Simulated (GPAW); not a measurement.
The system is SiO2.

```
Si O
1.0
     4.91497    0.00000    0.00000
    -2.45748    4.25649    0.00000
     0.00000    0.00000    5.43130
Si O
3 6
Direct
  0.46891 0.00000 0.33333
  0.00000 0.46891 0.66667
  0.53109 0.53109 0.00000
  0.85583 0.58661 0.88178
  0.73078 0.14417 0.54844
  0.41339 0.26922 0.21511
  0.14417 0.73078 0.45156
  0.58661 0.85583 0.11822
  0.26922 0.41339 0.78489
```

The cell comes from a database or a generator and needn't be the stable form of this composition.

Base run:

```yaml
Program: GPAW 26.7.0
Functional: r2SCAN
Potentials_or_basis: GPAW PAW data sets (gpaw-data 1.2.1)
Cutoff: 800 eV
Basis: pw
k_mesh: 4 × 4 × 4
Occupations: fermi-dirac, width 0.05 eV
Spin: no spin polarisation
```

Its results: band gap on the k mesh 6.71 eV, indirect (least direct gap 6.99 eV); pressure 3.3 GPa; largest force 0.247 eV/Å.

The run is repeated on the same cell with these changes: functional from r2SCAN to PBE. What comes out?

Band gap on the k mesh 6.01 eV, indirect (least direct gap 6.30 eV); pressure 9.0 GPa; largest force 0.532 eV/Å.

r2SCAN gives the wider gap, since meta-GGAs in the generalised Kohn-Sham scheme recover part of the derivative discontinuity.

Caveats: the PAW data sets were made with another functional, which shifts forces and pressure a little (some runs).

Wall-clock times with 9 atoms in the input: PBE band structure, 7.3 min; r2SCAN band structure, 19 min. They ran on one thread of Arm Neoverse V2. The times give a sense of scale, and aren't a controlled comparison. The hosts were shared with other jobs.
